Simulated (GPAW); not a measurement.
# NiO (Fm-3m) in GPAW: settings compared, part 2 of 2

GPAW 26.7.0. The steps go on from the part before.

### Step 3. Equation of state, PBE+D3, collinear spin, ferromagnetic start

Input file run.py:

```python
from ase.calculators.mixing import SumCalculator
from ase.eos import EquationOfState
from ase.io import Trajectory, read
from ase.units import GPa
from dftd3.ase import DFTD3
from gpaw import GPAW, PW

atoms = read('POSCAR')
atoms.set_initial_magnetic_moments([1.0, 0.0])

traj = Trajectory('eos.traj', 'w')
volumes, energies = [], []
for x in [0.94, 0.96, 0.98, 1.0, 1.02, 1.04, 1.06]:
    a = atoms.copy()
    a.set_cell(atoms.cell * x**(1 / 3), scale_atoms=True)
    calc = GPAW(mode=PW(800),
                xc='PBE',
                kpts={'size': (8, 8, 8), 'gamma': True},
                occupations={'name': 'fermi-dirac', 'width': 0.05},
                nbands=22,
                convergence={'density': 1e-05, 'energy': 1e-05},
                maxiter=150,
                txt=f'eos-{x:.2f}.txt')
    a.calc = SumCalculator([calc, DFTD3(method='pbe', damping='d3zero')])
    energies.append(a.get_potential_energy())
    volumes.append(a.get_volume())
    p = -a.get_stress()[:3].mean() / GPa
    calc.write(f'eos-{x:.2f}.gpw')
    traj.write(a)
    print(f'{x:.2f} {volumes[-1]:10.4f} A^3 {energies[-1]:14.6f} eV {p:9.3f} GPa', flush=True)

v0, e0, B = EquationOfState(volumes, energies, eos='birchmurnaghan').fit()
print(f'V0 = {v0:.4f} A^3, E0 = {e0:.6f} eV, B0 = {B / GPa:.2f} GPa')
```

Input file POSCAR:

```
NiO
1.0
    0.0000000000      2.0859016414      2.0859016414
    2.0859016414      0.0000000000      2.0859016414
    2.0859016414      2.0859016414      0.0000000000
Ni O
1 1
Direct
    0.0000000000      0.0000000000      0.0000000000
    0.5000000000      0.5000000000      0.5000000000
```

Potentials or basis: GPAW PAW data sets (gpaw-data 1.2.1), pw.

On the command line:

```console
$ OMP_NUM_THREADS=1 python run.py
```

The run converged. Its results:

| Property | Result |
| --- | --- |
| Equilibrium volume | 8.90 Å³/atom (rough: see the caveat) |
| Bulk modulus | 645 GPa (rough) |

Energy against volume, from the lowest point:
| volume (Å³/atom) | energy (meV/atom) |
| --- | --- |
| 8.531 | 55.00 |
| 8.713 | 34.65 |
| 8.894 | 17.49 |
| 9.076 | 6.02 |
| 9.257 | 0.00 |
| 9.439 | 71.42 |
| 9.620 | 1.94 |

Caveat: the energies scatter about the fit; the fit is doubtful: noisy points or a state that changes with volume.

### Step 4. Band structure, vdW-DF2, collinear spin, ferromagnetic start

Input file run.py:

```python
from ase import Atoms
from ase.dft.bandgap import bandgap
from ase.io import write
from gpaw import GPAW, PW

atoms = Atoms(['Ni', 'O'],
              cell=[[0.0, 2.0859016414, 2.0859016414],
                    [2.0859016414, 0.0, 2.0859016414],
                    [2.0859016414, 2.0859016414, 0.0]],
              scaled_positions=[[0.0, 0.0, 0.0],
                                [0.5, 0.5, 0.5]],
              pbc=True)
atoms.set_initial_magnetic_moments([1.0, 0.0])

calc = GPAW(mode=PW(800),
            xc={'name': 'vdW-DF2', 'backend': 'libvdwxc'},
            kpts={'size': (8, 8, 8), 'gamma': True},
            occupations={'name': 'fermi-dirac', 'width': 0.05},
            nbands=22,
            convergence={'density': 1e-05, 'energy': 1e-05},
            maxiter=150,
            txt='gpaw.txt')
atoms.calc = calc
energy = atoms.get_potential_energy()
forces = atoms.get_forces()
calc.write('gs.gpw')
write('result.traj', atoms)
print(f'Energy: {energy:.6f} eV')
print('Forces (eV/A):')
print(forces.round(4))
print('Moments:', calc.get_magnetic_moments().round(3))
print('Fermi level:', round(calc.get_fermi_level(), 4), 'eV')
print(f'Gap: {bandgap(calc)[0]:.4f} eV, direct: {bandgap(calc, direct=True)[0]:.4f} eV')

path = atoms.cell.bandpath('GXWKGLUWLK,UX', npoints=100, eps=1e-4)
bs_calc = calc.fixed_density(kpts=path, symmetry='off', nbands=31,
                             convergence={'bands': 'CBM+6.0', 'eigenstates': 1e-6}, txt='bands.txt')
bs = bs_calc.band_structure()
bs.write('bs.json')
print(f'Gap on the path: {bandgap(bs_calc)[0]:.4f} eV')
```

On the command line:

```console
$ OMP_NUM_THREADS=1 python run.py
```

It converged, with:

```yaml
Free_energy: -83.7910 eV
Band_gap_along_the_path: none (metal or under the smearing width)
Net_moment: 1.78 μB per cell
Site_moments: Ni +1.48; O +0.21 μB
```

Levels at the corners of the path, in eV from the Fermi level:
Spin up:
```
point  band 8  band 9  band 10  band 11  band 12  band 13
    Γ   -3.14   -3.14    -2.80    -2.80    -2.80     1.70
    X   -3.62   -2.84    -2.26    -1.80    -1.80     5.95
    W   -2.40   -2.05    -2.05    -1.80    -1.27     8.23
    K   -2.71   -1.92    -1.90    -1.68    -1.19     7.60
    Γ   -3.14   -3.14    -2.80    -2.80    -2.80     1.70
    L   -2.10   -2.10    -1.57     0.27     0.27     5.97
    U   -2.71   -1.92    -1.90    -1.68    -1.19     7.60
    W   -2.40   -2.05    -2.05    -1.80    -1.27     8.23
    L   -2.10   -2.10    -1.57     0.27     0.27     5.97
    K   -2.71   -1.92    -1.90    -1.68    -1.19     7.60
    U   -2.71   -1.92    -1.90    -1.68    -1.19     7.60
    X   -3.62   -2.84    -2.26    -1.80    -1.80     5.95
```
Spin down:
```tsv
point	band 7	band 8	band 9	band 10	band 11	band 12	band 13
Γ	-2.67	-2.12	-2.12	-2.12	-0.61	-0.61	2.05
X	-3.97	-3.02	-1.04	-1.04	-0.18	0.40	6.38
W	-5.28	-1.35	-1.35	-1.04	0.26	1.00	8.75
K	-4.53	-1.89	-1.18	-0.94	0.52	1.02	8.03
Γ	-2.67	-2.12	-2.12	-2.12	-0.61	-0.61	2.05
L	-4.94	-1.22	-1.22	-0.84	2.25	2.25	6.16
U	-4.53	-1.89	-1.18	-0.94	0.52	1.02	8.03
W	-5.28	-1.35	-1.35	-1.04	0.26	1.00	8.75
L	-4.94	-1.22	-1.22	-0.84	2.25	2.25	6.16
K	-4.53	-1.89	-1.18	-0.94	0.52	1.02	8.03
U	-4.53	-1.89	-1.18	-0.94	0.52	1.02	8.03
X	-3.97	-3.02	-1.04	-1.04	-0.18	0.40	6.38
```

Caveat: the PAW data sets were made with another functional, which shifts forces and pressure a little; a cell with one magnetic atom can't hold antiferromagnetic order, which such compounds often take; semilocal functionals often make such compounds metallic where correlation or magnetic order opens a gap, which also shifts bond lengths.

### Step 5. Against experiment

Step 4. Against the measured gap of NiO, 4.3 eV (quoted in “Local correlations, non-local screening, multiplets, and band formation in NiO”, 2012, arxiv:1210.6675), the calculated 0.00 eV is off by -4.30 eV. So large a miss can be the level of theory's own, or it may mean another phase, state or a wrong row. The value is that of vdW-DF2, without temperature or zero-point motion. The run's magnetic order (collinear spin, ferromagnetic start) needn't be the measured crystal's.
